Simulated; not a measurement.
Input for the program (plane-wave DFT, PAW):

```yaml
crystal:
  lattice:
    - [4.2161269395, 0.0, 0.0]
    - [0.0, 4.2161269395, 0.0]
    - [0.0, 0.0, 4.2161269395]
  atoms:
    - { symbol: Sb, position: [0.0, 0.0, 0.0] }
    - { symbol: Ag, position: [0.0, 0.5, 0.5] }
    - { symbol: Ag, position: [0.5, 0.0, 0.5] }
    - { symbol: Ag, position: [0.5, 0.5, 0.0] }
basis:
  ecutwfc: 420
kpoints:
  mp_grid: { grid: [10, 10, 10] }
hamiltonian:
  xc: pbesol
scf:
  occupations: { method: gaussian, width: 0.1 }
output:
  forces: true
  stress: true
  eigenvalues: true
```

It can be run as
```bash
dft run input.yaml --threads 1 --pin off --backend cpu --events-out ev --progress --plain --runs-dir out  # memory cap (--max-ram) not shown
```

These are results of DFT PBEsol, scalar-relativistic, plane waves, PAW, not measurements.

Part of what the program printed, abridged (final results; tables in files aren't shown):

```
SCF 1 converged in 7 iterations: F = -28974.762522 eV  dr2 = 5.74e-8
SCF converged after 7 iterations
Free energy (F): -28974.762522 eV
Harris-Foulkes:  -28974.762522 eV  (|F-HF|=4.37e-8)
Internal energy: -28974.753996 eV  (E = F + TS)
E sigma→0 (E₀):  -28974.758259 eV
Entropy (-TS):   -0.008526 eV (-2.132 meV/atom)
Fermi energy:    16.158883 eV
--- Per-component energies (eV) ---
  E_band       = -859.282658
  E_kinetic    = 1790.022863
  E_local      = -8252.471397  (includes V_loc(G=0)·N_el)
  E_nonlocal   = 613.307285
  E_hartree    = 3759.833796
  E_xc         = -688.856148
  E_vxc        = -800.170715  (∫ρ·V_xc dr)
  E_paw        = -16004.645228  (= ΣΔE_a)
  E_vpaw       = -1729.625582  (= ΣTr[D̂ρ^β])
  E_aug_tail   = 0.000877  (compensation charges beyond the density's cutoff)
  E_ewald      = -10193.246116
  E_core_change = 1.300074  (= ΣΔE_core)
  E_smearing   = -0.008526  (= −TS)
--- Forces (eV/Å), atoms counted from 1 ---
  atom   1  Sb     0.00000000     0.00000000     0.00000000
  atom   2  Ag     0.00000000     0.00000000     0.00000000
  atom   3  Ag     0.00000000     0.00000000     0.00000000
  atom   4  Ag     0.00000000     0.00000000     0.00000000
--- Stress (GPa, compression-positive) ---
       -1.053085       0.000000       0.000000
        0.000000      -1.053085       0.000000
        0.000000       0.000000      -1.053085
  P = ⅓ Tr σ = -1.0531 GPa (-10.531 kbar)
--- Band table (eV; the first three rows and the last of 56) ---
  k-point 0: bands = ["-75.9545", "-75.9437", "-75.9437", "-39.4944", "-39.4944", "-39.4944", "-39.4632", "-39.4632", "-39.4632", "-39.4031", "-39.4031", "-39.4031", "-12.8802", "-12.8802", "-12.8780", "-12.8780", "-12.8780", "4.7604", "9.6949", "10.2794", "10.2794", "10.2794", "10.3656", "10.3656", "11.7180", "11.7180", "11.7180", "12.3584", "12.3584", "12.7058", "12.9683", "12.9683", "12.9683", "14.1510", "14.1510", "14.1510", "15.6514", "20.0298", "20.0298", "22.3703", "22.3703", "22.3703", "24.8917", "24.8917"]
  k-point 1: bands = ["-75.9542", "-75.9440", "-75.9437", "-39.4934", "-39.4934", "-39.4929", "-39.4635", "-39.4635", "-39.4632", "-39.4047", "-39.4038", "-39.4038", "-12.8801", "-12.8796", "-12.8780", "-12.8780", "-12.8780", "4.8313", "9.7441", "10.2966", "10.2976", "10.2976", "10.3282", "10.4181", "11.6531", "11.6531", "11.6961", "12.2964", "12.3581", "12.6673", "12.8136", "12.8136", "12.9684", "13.5221", "14.4316", "14.4316", "16.1756", "20.0555", "20.1911", "22.2791", "22.2791", "22.3279", "24.4298", "24.6808"]
  k-point 2: bands = ["-75.9536", "-75.9446", "-75.9437", "-39.4907", "-39.4907", "-39.4887", "-39.4643", "-39.4643", "-39.4634", "-39.4092", "-39.4057", "-39.4057", "-12.8798", "-12.8779", "-12.8779", "-12.8778", "-12.8778", "5.0339", "9.8685", "10.1809", "10.3444", "10.3448", "10.3448", "10.5675", "11.5120", "11.5120", "11.6362", "12.0856", "12.3523", "12.5266", "12.5266", "12.5592", "12.6967", "12.9686", "15.0545", "15.0545", "16.7047", "20.1377", "20.5161", "21.8241", "21.8241", "22.5873", "23.4941", "24.6097"]
  k-point 55: bands = ["-75.9473", "-75.9473", "-75.9473", "-39.5011", "-39.5011", "-39.5011", "-39.4882", "-39.4364", "-39.4364", "-39.4364", "-39.3925", "-39.3925", "-12.8807", "-12.8807", "-12.8807", "-12.8702", "-12.8702", "6.1492", "10.2286", "10.2286", "10.2286", "11.1310", "11.1310", "11.1310", "11.8138", "11.8138", "11.8138", "11.9575", "11.9575", "12.3321", "12.3321", "12.3321", "12.7670", "12.7670", "12.7670", "13.0193", "15.3762", "17.5455", "17.5455", "17.5455", "26.6698", "26.6698", "26.6698", "29.4361"]
```

The run converged.

Time and hardware: the PBEsol single point behind this (4 atoms in its input) took 7.7 s on one thread (processor not recorded). The program was a development build.
